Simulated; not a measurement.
Runs of the program on FeGe2. It takes space group I4/mcm (No. 140, tetragonal). Conventional cell: a = 5.919 Å, b = 5.919 Å, c = 4.903 Å, α = 90.00°, β = 90.00°, γ = 90.00°. Ge (site symmetry m2m) has 4 Fe at 2.55 Å and 3 Ge at 2.59 to 2.92 Å as nearest neighbours. Fe (site symmetry 422) has 2 Fe at 2.45 Å and 8 Ge at 2.55 Å as nearest neighbours. The cell is a database's computed one.

```csv
task,level,cutoff (eV),basis error allowed,pressure (GPa),moment (μB),largest force (eV/Å)
band structure,r2SCAN,293,0.002 eV/atom,0.6,3.40,(a)
band structure,LDA,293,0.002 eV/atom,-9.5,(b),0.22
band structure,PBEsol,293,0.002 eV/atom,-5.4,2.40,0.15
single point,PBEsol,317,0.001 eV/atom,-5.4,2.40,0.15
```

Alike in all rows: potentials or basis all-electron LAPW, scalar-relativistic; spin collinear, ferromagnetic start; cell as given; k mesh 7 × 7 × 7; smearing fermi-dirac 0.05 eV.

Estimate the missing entries.

(a) 0.04; (b) 2.24.

Not every run made on this cell is shown here.

Cost: 4 timed runs behind this (inputs of 6 atoms) needed 53 s to 2.4 min of wall time each, on 4 threads of Arm Neoverse V2 or Intel Xeon at 2.5 GHz (Skylake/Cascade Lake). The hosts were shared, so the times are rough. The program was a development build.
